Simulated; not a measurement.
A plane-wave DFT run (scalar-relativistic PAW potentials unless the input names others): input and command.

```yaml
crystal:
  lattice:
    - [0.0, 2.1945, 2.1945]
    - [2.1945, 0.0, 2.1945]
    - [2.1945, 2.1945, 0.0]
  atoms:
    - { symbol: Nb, position: [0.5, 0.5, 0.5] }
    - { symbol: "N", position: [0.0, 0.0, 0.0] }
basis:
  ecutwfc: 500
kpoints:
  mp_grid: { grid: [18, 18, 18] }
hamiltonian:
  xc: r2scan
scf:
  occupations: { method: gaussian, width: 0.15 }
  max_iter: 2
output:
  forces: true
  eigenvalues: true
  stress: true
```

```bash
dft run input.yaml --threads 1 --pin off --max-ram 1228MiB --backend cpu --events-out ev --progress --plain --runs-dir out
```

Abridged log:
```
Pseudopotentials: kind: paw
Pseudopotential: Nb, paw, valence charge 13, recommended cutoff 500 eV (meta_gga)
Pseudopotential: N, paw, valence charge 5, recommended cutoff 500 eV (meta_gga)
Functional definition: r2SCAN
Crystal: 2 atoms, lattice volume = 21.137 Å³
Basis set: ecut = 500 eV, 537 PW (Γ), exchange–correlation on 96×96×96 points (64 copies of the dense FFT grid, shifted against one another)
Bands: 13, of which v1, the nominal top of the filled ones, is band 9 counted from 1 (8 counted from 0)
Symmetry: 48 space group operations
Space group: Fm-3m (ITA 225), of the structure as read, at distance tolerance 2.8e-5 Å
k-points: 195 of 5832
Initial density: superposition of atomic densities (neutral atoms: chi_scale 0, normalization atom), corrected by the library's trained network
Initial wavefunctions: pseudopotential atomic-orbital guess
Functional: x = r2scan, c = r2scan; τ floored in thin density (d = 2e-4 eV/Å³)
SCF iter   1: F=—  HF=-4950.630310 eV  |F-HF|=—  |Δ(HF+E_count)|=         —  Δρ=1.38e-2  dr2=4.23e-2  dr2_τ=1.42e-1  ethr=1.77e-3  ⟨swp⟩=3.9  Hψ=48034  notcnv=0
automatic band count: the SCF goes on with 17 bands, as 13 were too few: the levels above may hold too much charge
SCF iter   2: F=—  HF=-4950.655802 eV  |F-HF|=—  |Δ(HF+E_count)|=   2.55e-2  Δρ=6.86e-3  dr2=6.12e-3  dr2_τ=9.76e-4  ethr=2.35e-4  ⟨swp⟩=3.7  Hψ=21356  notcnv=0
```

**Question.** What should be changed?

**Answer.** The fault is too few SCF iterations (scf.max_iter: not typed → 2, the first being the value of the sound run). Setting it back cures it. The log, from which this was withheld above, says: «Error: did not converge after 2 iterations: dr2 = 6.12e-3 (threshold 1.00e-7), under the density mixer `msr1`, which `scf.mixing.algorithm: auto` chose by the deck's other keys (type `scf.mixing.algorithm: msr1` to keep it); raise `scf.max_iter`, which need not help a stalled SCF, or adjust the mixing (`scf.mixing`) or, under a smearing, its width (`scf.occupations.width` …» The run stopped without converging. A reference run from the same start on usual settings converged with pressure 5.08 GPa, largest force 0.000 eV/Å, no gap on the mesh.

Timing: of two timed runs behind this (inputs of 2 atoms; 1 unconverged or failed), the shorter lasted 7.3 s of wall time and the longer 9.6 s, on one thread (processor not recorded). The program was a development build.
